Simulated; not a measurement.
Pa:

```
CELL_PARAMETERS angstrom
-1.96250 1.96250 1.61900
1.96250 -1.96250 1.61900
1.96250 1.96250 -1.61900
ATOMIC_POSITIONS crystal
Pa 0.00000 0.00000 0.00000
```

- Program: an electronic-structure code
- Task: relaxation of cell and atoms
- Functional: B3LYP
- Potentials or basis: built-in PAW
- Cutoff: 420 eV (not typed: the program's choice for these potentials)
- k mesh: 7 × 7 × 7
- Occupations: fermi-dirac, width 0.15 eV
- Spin: no spin polarisation

At the start: volume 24.94 Å³/atom.

Problem. How do energy, volume and symmetry change on relaxing?

Solution. It ends after 6 steps and the volume is 26.35 Å³/atom (+5.7 %); space group I4/mmm (No. 139, to 0.05 Å).

Step by step:
```
step  energy change (eV)  largest force (eV/Å)  volume (Å³)
   1              0.0000                0.0000        24.94
   2             -0.0328                0.0000        27.33
   3             -0.0430                0.0000        26.47
   4             -0.0432                0.0000        26.35
   5             -0.0432                0.0000        26.35
   6             -0.0437                0.0000        26.35
```

Final structure:
```
Pa
1.0
    -2.03542    2.03542    1.59029
     2.03542   -2.03542    1.59029
     2.03542    2.03542   -1.59029
Pa
1
Direct
  0.00000 0.00000 0.00000
```

Caveat: the magnetic or orbital state may not be the lowest; the plane-wave basis is chosen anew once the cell has moved, so the energies of steps on either side of that aren't comparable; the PAW data sets come from PBE, with cores solved anew for the run's functional, which leaves a small shift of forces and pressure.

Time and hardware: a run of the B3LYP cell relaxation behind this took 2.5 min (wall time) on 2 threads of Arm Neoverse V1, with a peak memory of 1.1 GiB. Launch command: `dft run input.yaml --threads 2 --pin off --max-ram 5120MiB --backend cpu --events-out ev --progress --plain --runs-dir out`. The host was shared with other jobs. The program was a development build.
